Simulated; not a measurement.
# TiZn₂O₄: do the settings matter for the field gradients?

Cell: a Materials Project structure (computed, not necessarily an observed phase).

```
CELL_PARAMETERS angstrom
6.07598 0.00000 0.00000
0.00000 6.07598 0.00000
0.00000 0.00000 8.51564
ATOMIC_POSITIONS crystal
Ti 0.50000 0.23928 0.00000
Ti 0.76072 0.50000 0.25000
Ti 0.23928 0.50000 0.75000
Ti 0.50000 0.76072 0.50000
Zn 0.25276 0.25276 0.37500
Zn 0.74724 0.25276 0.62500
Zn 0.25276 0.74724 0.12500
Zn 0.74724 0.74724 0.87500
Zn 0.00000 0.24489 0.00000
Zn 0.75511 0.00000 0.25000
Zn 0.24489 0.00000 0.75000
Zn 0.00000 0.75511 0.50000
O 0.97386 0.73428 0.24933
O 0.26572 0.97386 0.49933
O 0.73428 0.02614 0.99933
O 0.97386 0.26572 0.25067
O 0.02614 0.73428 0.75067
O 0.02614 0.26572 0.74933
O 0.73428 0.97386 0.50067
O 0.26572 0.02614 0.00067
O 0.51422 0.26633 0.23197
O 0.73367 0.51422 0.48197
O 0.26633 0.48578 0.98197
O 0.51422 0.73367 0.26803
O 0.48578 0.26633 0.76803
O 0.48578 0.73367 0.73197
O 0.26633 0.51422 0.51803
O 0.73367 0.48578 0.01803
```

Sites (sets of like atoms) are named by element and the number of their first atom in this list.

Reference run. Computed with an electronic-structure code: DFT, PBE, plane waves and PAW, scalar-relativistic, 420 eV cutoff, Γ-centred 4×4×3 k-points, Fermi–Dirac smearing 0.02 eV.

Q: The input is changed as follows: `scf.occupations.width`: 0.02 → not typed; `scf.occupations.method`: fermi_dirac → tetrahedron; `kpoints.mp_grid.grid`: [4, 4, 3] → [1, 1, 1]. What happens to V_zz (10²¹ V/m²) and η?

A: 

```tsv
site	atom	V_zz reference	η reference	V_zz changed	η changed
Ti	1	-0.48	0.31	-0.88	0.14
Zn5	5	0.59	0.24	2.23	0.29
Zn9	9	-1.49	0.45	-2.86	0.25
O13	13	3.30	0.43	3.44	0.62
O21	21	3.48	0.31	3.35	0.16
```

The largest change of V_zz is on Zn5, from 0.59 to 2.23. The whole tensor moves most on O13, by 2.74 along its most changed direction. Where |V_zz| stays above 0.1 and the axes keep their order, η moves most on Zn9, from 0.45 to 0.25. On O21, Zn5 V_xx and V_yy change places (or their axes turn by over 50°), so the two values of η hide a larger change. At these positions the changed run has forces up to 0.3 eV/Å, so its atoms aren't at their own equilibrium. SCF iterations: 10 and 9. New warnings: tetrahedra set aside. In the changed run the k-mesh is coarser than the standard one, so its values aren't converged ones.

Cost: of two timed runs behind this (inputs of 28 atoms), the shorter took 8.9 s of wall time and the longer 2.4 min, on one thread of Arm Neoverse V1. Launch command: `dft run input.yaml --threads 1 --pin off --max-ram 2560MiB --backend cpu --events-out ev --progress --plain --runs-dir out`. The hosts were shared with other jobs. The program was a development build.
